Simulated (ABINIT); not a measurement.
TbC2:

```
CELL_PARAMETERS angstrom
-1.83900 1.83900 3.10300
1.83900 -1.83900 3.10300
1.83900 1.83900 -3.10300
ATOMIC_POSITIONS crystal
Tb 0.00000 0.00000 0.00000
C 0.60400 0.60400 0.00000
C 0.39600 0.39600 0.00000
```

Base run:

```yaml
Program: ABINIT 10.8.3 (patched build)
Functional: LDA
Potentials_or_basis: JTH PAW LDA v2.0
Cutoff: 544 eV
k_mesh: 8 × 8 × 8
Occupations: fermi-dirac, width 0.05 eV
Spin: collinear spin, ferromagnetic start
Starting_moments: "[6.0, 0.0, 0.0] μB"
```

Its results: band gap on the k mesh none (metal or under the smearing width); net moment 0.20 μB per cell; site moments Tb +0.20; C -0.01 μB; largest force 0.283 eV/Å.

Task: The run is repeated on the same cell with these changes: cutoff from 544 eV to 408 eV; fine-grid cutoff from 1088.46 eV to 816.342 eV. What comes out?

Result: Band gap on the k mesh none (metal or under the smearing width); net moment 0.08 μB per cell; site moments Tb +0.08; C -0.00 μB; largest force 0.235 eV/Å.

Caveats: the atomic spheres overlap; the magnetic or orbital state may not be the lowest; spin-orbit coupling is left out, which moves the levels of the heavy elements; the moment fell far below its start of 6 μB, so a state of higher moment may lie lower in energy; without U or exact exchange the f levels are misplaced, which can close gaps and shift moments and volumes.

Of two timed runs behind this (LDA single point; inputs of 3 atoms), the shorter took 62 s of wall time and the longer 2.1 min, on 4 MPI ranks of AMD EPYC 9R45 (Zen 5) or Intel Xeon 6975P-C (Granite Rapids). Launch command: `mpirun --bind-to none -np 4 abinit run.abi > log 2>&1`. The hosts were shared with other jobs, which can slow a run.
